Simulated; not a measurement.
Runs of the program on BaH2. Symmetry: P6_3/mmc, No. 194, hexagonal system. The conventional cell has a = 4.462 Å, b = 4.462 Å, c = 6.055 Å, α = 90.00°, β = 90.00°, γ = 120.00°. Around Ba (site symmetry -6m2) lie 3 H at 2.58 Å. Around H (site symmetry -3m) lie 6 Ba at 2.99 Å and 8 H at 2.99 to 3.03 Å. H (site symmetry -6m2) is surrounded by 3 Ba at 2.58 Å. The cell comes from a database or a generator and needn't be the stable form of this composition.

```csv
task,level,spin,cell,k mesh,cutoff (eV),smearing,points for each segment of the path,gap on the mesh (eV),pressure (GPa),relaxed volume (Å³/atom)
band structure,r2SCAN,"SOC, no magnetisation",as given,5 × 5 × 4,500,fermi-dirac 0.05 eV,14,2.48,-0.7,-
relaxation of cell and atoms,BLYP,off,relaxed,7 × 7 × 5,420,fermi-dirac 0.05 eV,-,(c),0.0,18.33
band structure,r2SCAN,off,as given,7 × 7 × 5,500,fermi-dirac 0.05 eV,14,2.46,(b),-
single point,PBE,off,as given,7 × 7 × 5,420,gaussian 0.013 eV,-,1.99,-0.5,-
relaxation of cell and atoms,revPBE,off,relaxed,7 × 7 × 5,420,fermi-dirac 0.05 eV,-,2.04,0.0,17.83
band structure,BLYP,off,as given,7 × 7 × 5,420,fermi-dirac 0.05 eV,14,(d),1.2,-
single point,PBE,off,as given,7 × 7 × 5,420,gaussian 0.012 eV,-,1.99,-0.5,-
single point,PBE,off,as given,7 × 7 × 5,420,gaussian 0.014 eV,-,1.99,-0.5,-
band structure,revPBE,off,as given,7 × 7 × 5,420,fermi-dirac 0.05 eV,14,2.10,(a),-
```

Alike in all rows: potentials or basis built-in PAW.

Fill in the values left out.

(a) 0.6; (b) -0.6; (c) 2.13; (d) 2.26.

Caveats: spin-orbit coupling is left out, which moves the levels of the heavy elements (some runs); the PAW data sets come from PBE, with cores solved anew for the run's functional, which leaves a small shift of forces and pressure (some runs); odd divisions of the mesh miss points on the zone boundary, where band edges often lie, so the gap on the mesh can be too wide (some runs); the k mesh misses the band edges, so the gap on the mesh is wider than the one along the path (some runs); the plane-wave basis is chosen anew once the cell has moved, so the energies of steps on either side of that aren't comparable (some runs).

A k mesh can miss the band edges, and rows without SOC leave out spin-orbit coupling on Ba.

Wall time of the runs with 6 atoms in the input: PBE single point (3 runs), 1.1 to 1.4 s each; BLYP band structure, 3.6 s; revPBE cell relaxation, 4.5 s; revPBE band structure, 5.2 s; BLYP cell relaxation, 6.9 s; r2SCAN band structure, 8.6 s; r2SCAN band structure with spin-orbit coupling, 72 s. They ran on 2 threads of Intel Xeon 6975P-C (Granite Rapids). Launch command: `dft run input.yaml --threads 2 --pin off --max-ram 5632MiB --backend cpu --events-out ev --progress --plain --runs-dir out`. Each time covers all that its run computed. The hosts were shared, and the program was a development build.
